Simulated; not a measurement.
**ZrO₂: energy along a strain**

ZrO₂, Fm-3m, a = 5.070 Å (as given, not relaxed at this level: 3.0 GPa). This isn't the usual stable structure of the compound. The program: r2SCAN, PAW, 500 eV, Γ-centred 8×8×8 mesh on 3 atoms, Gaussian smearing 0.05 eV; no spin polarisation. Cell vectors (Å): 0.000 2.535 2.535; 2.535 0.000 2.535; 2.535 2.535 0.000. The cell is strained by x per cent times the pattern (0 0 0 1 0 0) in the order xx yy zz yz xz xy (engineering shears), with fractional coordinates held. y is the free energy over the start, V0 = 10.860 Å³/atom. Symmetry makes y even in x. Points with a strain past 8.5 % were computed too (2) and aren't used here.

```
x (%) y (meV/atom)
-5.00          8.59
 0.00          0.00
 1.25          0.54
 2.50          2.14
 3.75             ?
 6.25         13.47
 7.50         19.50
```

Problem. Fit y = c2 x² + c4 x⁴ to the other rows, get the stiffness along the pattern, and predict the missing energy.

Solution. Least squares on the rows shown. y = 0.34109 x² + 9.8617×10⁻⁵ x⁴. The clamped-ion stiffness p·C·p = 2 × 3.411 eV × 160.2 / 10.860 Å³ = 101 GPa, which is C44 in these axes (second derivative at the start, which stands under stress). At x = 3.75 the fit asked for gives 4.82 meV/atom. The run gave 4.81 meV/atom, so the fit is 0.01 meV/atom too high, a small miss on the scale of the series.

Run times: 8 of the runs behind this (r2SCAN single point; inputs of 3 atoms) took 6.6 to 13 s of wall time each (median 13 s), on one thread of Intel Xeon at 2.5 GHz (Skylake/Cascade Lake), where recorded. Some hosts were shared with other jobs. The program was a development build.
